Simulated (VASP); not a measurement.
The system is NaCN.

```
Na N C
1.0
    -1.84283    2.80521    2.41487
     1.84283   -2.80521    2.41487
     1.84283    2.80521   -2.41487
Na N C
1 1 1
Direct
  0.01142 0.01142 0.00000
  0.37245 0.87245 0.50000
  0.61613 0.11613 0.50000
```

The cell comes from a database or a generator and needn't be the stable form of this composition.

* Program: VASP 6.6.1
* Task: relaxation of cell and atoms
* Functional: PBE
* Dispersion: D4
* Potentials or basis: VASP PAW PBE potentials, release 64 (Na_pv, N, C)
* Cutoff: 600 eV
* k mesh: 9 × 9 × 9
* Occupations: fermi-dirac, width 0.05 eV
* Spin: no spin polarisation

At the start: pressure -0.4 GPa; volume 16.64 Å³/atom.

Question: Where does the relaxation end?

Answer: Over 20 steps the energy falls by 2.2 meV/atom and the volume is 16.07 Å³/atom (-3.5 %); space group Imm2 (No. 44, to 0.05 Å).

The path:
| step | energy change (eV) | largest force (eV/Å) | pressure (GPa) | volume (Å³) |
| --- | --- | --- | --- | --- |
| 1 | 0.0000 | 0.2183 | -0.43 | 49.93 |
| 2 | 0.0158 | 1.9232 | -2.85 | 49.61 |
| 3 | -0.0004 | 0.1545 | -0.78 | 49.89 |
| 4 | -0.0030 | 0.1320 | -0.53 | 49.36 |
| 5 | -0.0053 | 0.0997 | -0.14 | 48.55 |
| 6 | -0.0029 | 0.0417 | 0.85 | 46.95 |
| 7 | -0.0056 | 0.0815 | 0.07 | 48.16 |
| 8 | -0.0056 | 0.0804 | 0.11 | 48.11 |
| 9 | -0.0052 | 0.4212 | 0.64 | 48.17 |
| 10 | -0.0057 | 0.0826 | 0.26 | 48.13 |
| 11 | -0.0059 | 0.0747 | 0.23 | 48.16 |
| 12 | -0.0062 | 0.0516 | 0.11 | 48.27 |
| 13 | -0.0065 | 0.0096 | -0.10 | 48.47 |
| 14 | -0.0065 | 0.0090 | -0.08 | 48.46 |
| 15 | -0.0066 | 0.0334 | -0.11 | 48.40 |
| 16 | -0.0066 | 0.0829 | -0.12 | 48.30 |
| 17 | -0.0066 | 0.0775 | -0.13 | 48.30 |
| 18 | -0.0066 | 0.0681 | -0.08 | 48.28 |
| 19 | -0.0067 | 0.0458 | -0.03 | 48.26 |
| 20 | -0.0067 | 0.0005 | 0.02 | 48.21 |

Final structure:
```
CELL_PARAMETERS angstrom
-1.79802 2.76111 2.42753
1.79802 -2.76111 2.42753
1.79802 2.76111 -2.42753
ATOMIC_POSITIONS crystal
Na 0.01549 0.01549 0.00000
N 0.37092 0.87092 0.50000
C 0.61359 0.11359 0.50000
```

Caveat: the standard files for N, O and F lose accuracy on very short bonds.

Time and hardware: the PBE+D4 cell relaxation behind this (3 atoms in its input) took 9.1 min of wall time on one MPI rank of AMD EPYC 9R45 (Zen 5). Launch command: `mpirun -np 1 vasp_std > vasp.out`. The host was shared with other jobs.
